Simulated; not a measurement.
The system is MgTe.

```
Te Mg
1.0
     0.00000    2.97240    2.97240
     2.97240    0.00000    2.97240
     2.97240    2.97240    0.00000
Te Mg
1 1
Direct
  0.50000 0.50000 0.50000
  0.00000 0.00000 0.00000
```

The cell comes from a database or a generator and needn't be the stable form of this composition.

Base run:

| Quantity | Value |
| --- | --- |
| Program | unnamed code |
| Functional | LDA |
| Potentials or basis | built-in PAW |
| Cutoff | 420 eV (not typed: the program's choice for these potentials) |
| k mesh | 6 × 6 × 6 |
| Occupations | fermi-dirac, width 0.05 eV |
| Spin | spin-orbit coupling, no magnetisation |

Its results: band gap on the k mesh 0.07 eV, indirect (least direct gap 1.72 eV); pressure -2.3 GPa.

Task: The run is repeated on the same cell with these changes: functional from LDA to PBE. What comes out?

Result: Band gap on the k mesh 0.17 eV, indirect (least direct gap 1.92 eV); pressure 0.8 GPa.

PBE binds less tightly than LDA, so the same cell stands under more pressure.

Caveats: the PAW data sets come from PBE, with cores solved anew for the run's functional, which leaves a small shift of forces and pressure (some runs).

Wall times with 2 atoms in the input: LDA band structure with spin-orbit coupling, 4.1 s; PBE band structure with spin-orbit coupling, 4.1 s. They ran on 2 threads of AMD EPYC 9R45 (Zen 5). This isn't a like-for-like benchmark. The hosts were shared, and the program was a development build.
